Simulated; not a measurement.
VO2: single point with PBE

The system is VO2.

```
V O
1.0
     6.01500   -1.84650    0.00000
     6.01500    1.84650    0.00000
    -1.78036    0.00000    6.16820
V O
4 8
Direct
  0.09800 0.09800 0.70000
  0.90200 0.90200 0.30000
  0.19500 0.19500 0.27500
  0.80500 0.80500 0.72500
  0.26200 0.26200 0.62700
  0.73800 0.73800 0.37300
  0.06600 0.06600 0.40500
  0.93400 0.93400 0.59500
  0.13700 0.13700 0.00900
  0.86300 0.86300 0.99100
  0.35800 0.35800 0.27100
  0.64200 0.64200 0.72900
```

| Property | Result |
| --- | --- |
| Program | unnamed code |
| Task | single point |
| Functional | PBE |
| Potentials or basis | built-in PAW |
| Cutoff | 420 eV (not typed: the program's choice for these potentials) |
| k mesh | 8 × 8 × 5 |
| Occupations | gaussian, width 0.011 eV |
| Spin | collinear spin, ferromagnetic start |
| Starting moments | [2.0, 2.0, 2.0, 2.0, 0.0, 0.0, 0.0, 0.0, 0.0, 0.0, 0.0, 0.0] μB |

* Pressure: 4.0 GPa
* Largest force: 3.096 eV/Å
* Band gap on the k mesh: none (metal or under the smearing width)
* Net moment: 4.00 μB per cell
* Absolute moment: 4.91 μB per cell
* Site moments: V +0.92, +0.62; O -0.02, -0.07, -0.04 μB

Forces in eV/Å, atoms in the order of the input:
```
V    0.501  0.000  0.242
V   -0.501  0.000 -0.242
V    0.659  0.000  1.906
V   -0.659  0.000 -1.906
O    0.329  0.000  2.050
O   -0.329  0.000 -2.050
O    0.103  0.000 -3.094
O   -0.103  0.000  3.094
O   -0.740  0.000 -0.223
O    0.740  0.000  0.223
O    0.107  0.000  0.138
O   -0.107  0.000 -0.138
```

Stress tensor (GPa, compression positive):
```
 0.80  0.00  0.75
 0.00 -1.71  0.00
 0.75  0.00 13.05
```

Levels at points of the mesh, in eV from the Fermi level:
Spin up:
```tsv
k point	band 49	band 50	band 51	band 52	band 53	band 54	band 55	band 56
(0.00, 0.00, 0.00)	-0.75	-0.70	-0.29	-0.02	0.20	0.44	0.80	0.93
(0.00, -0.50, 0.00)	-0.71	-0.18	0.02	0.03	0.22	0.45	0.56	0.59
(-0.50, -0.50, 0.00)	-0.85	-0.62	-0.34	-0.30	0.20	0.27	0.95	0.98
```
Spin down:
| k point | band 46 | band 47 | band 48 | band 49 | band 50 | band 51 |
| --- | --- | --- | --- | --- | --- | --- |
| (0.00, 0.00, 0.00) | -3.28 | -2.89 | -2.37 | 0.62 | 0.73 | 0.91 |
| (0.00, -0.50, 0.00) | -2.81 | -2.77 | -2.66 | 0.59 | 0.94 | 1.23 |
| (-0.50, -0.50, 0.00) | -3.16 | -2.70 | -2.55 | 0.51 | 0.86 | 1.00 |

Wall time 89 s on 4 threads of AMD EPYC (Zen 3), on a shared host, peak memory 1.4 GiB.

Caveat: the pressure holds a Pulay correction of +0.7 GPa for the finite cutoff; semilocal functionals often make such compounds metallic where correlation or magnetic order opens a gap, which also shifts bond lengths; forces of over 1 eV/Å show positions far from the minimum, so gaps and moduli don't describe the material at rest. With open d or f shells a metallic result of PBE can be an artefact of self-interaction; +U or a hybrid may open a gap.
